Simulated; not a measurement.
The system is TiAl.

```
Ti Al
1.0
     2.86726    0.00000    0.00000
    -1.43363    2.48312    0.00000
     0.00000    0.00000    4.67808
Ti Al
1 1
Direct
  0.00000 0.00000 0.00000
  0.33333 0.66667 0.50000
```

The cell comes from a database or a generator and needn't be the stable form of this composition.

Base run:

| Quantity | Value |
| --- | --- |
| Program | unnamed code |
| Functional | PBEsol |
| Potentials or basis | all-electron LAPW, scalar-relativistic |
| Cutoff | 225 eV |
| Density cutoff | 899 eV |
| Basis error allowed | 0.001 eV/atom |
| k mesh | 11 × 11 × 6 |
| Occupations | fermi-dirac, width 0.05 eV |
| Spin | no spin polarisation |

Its results: pressure -2.9 GPa.

Task: The run is repeated on the same cell with these changes: functional from PBEsol to r2SCAN. What comes out?

Result: Pressure -1.0 GPa.

Not every run made on this cell is shown here.

Wall-clock times with 2 atoms in the input: PBEsol single point, 16 s; r2SCAN band structure, 24 s. They ran on one thread of Arm Neoverse V1. Each time covers all that its run computed. The hosts were shared with other jobs. The program was a development build.
